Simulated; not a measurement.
Runs of the program on AgAu3. Symmetry: Pm-3m, No. 221, cubic system. Conventional cell: a = 4.122 Å, b = 4.122 Å, c = 4.122 Å, α = 90.00°, β = 90.00°, γ = 90.00°. Au (site symmetry 4/mmm) has 8 Au at 2.91 Å and 4 Ag at 2.91 Å as nearest neighbours. Ag (site symmetry m-3m) is surrounded by 12 Au at 2.91 Å. The cell comes from a database or a generator and needn't be the stable form of this composition.

| task | level | cutoff (eV) | basis error allowed | pressure (GPa) |
| --- | --- | --- | --- | --- |
| band structure | r2SCAN | 225 | 0.002 eV/atom | (a) |
| band structure | PBEsol | 225 | 0.002 eV/atom | -5.4 |
| band structure | LDA | 225 | 0.002 eV/atom | -9.9 |
| single point | PBEsol | 242 | 0.001 eV/atom | -5.4 |

Alike in all rows: potentials or basis all-electron LAPW, scalar-relativistic; no spin polarisation; cell as given; k mesh 7 × 7 × 7; smearing fermi-dirac 0.05 eV.

Question: Estimate the missing entries.

Answer: (a) -0.4.

Not every run made on this cell is shown here.

Timing: 4 timed runs behind this (inputs of 4 atoms) took 33 to 46 s of wall time each, on 2 threads of Arm Neoverse V1. For example: PBEsol single point, 33 s; r2SCAN band structure, 46 s. Each time covers all that its run computed. The hosts were shared, and the program was a development build.
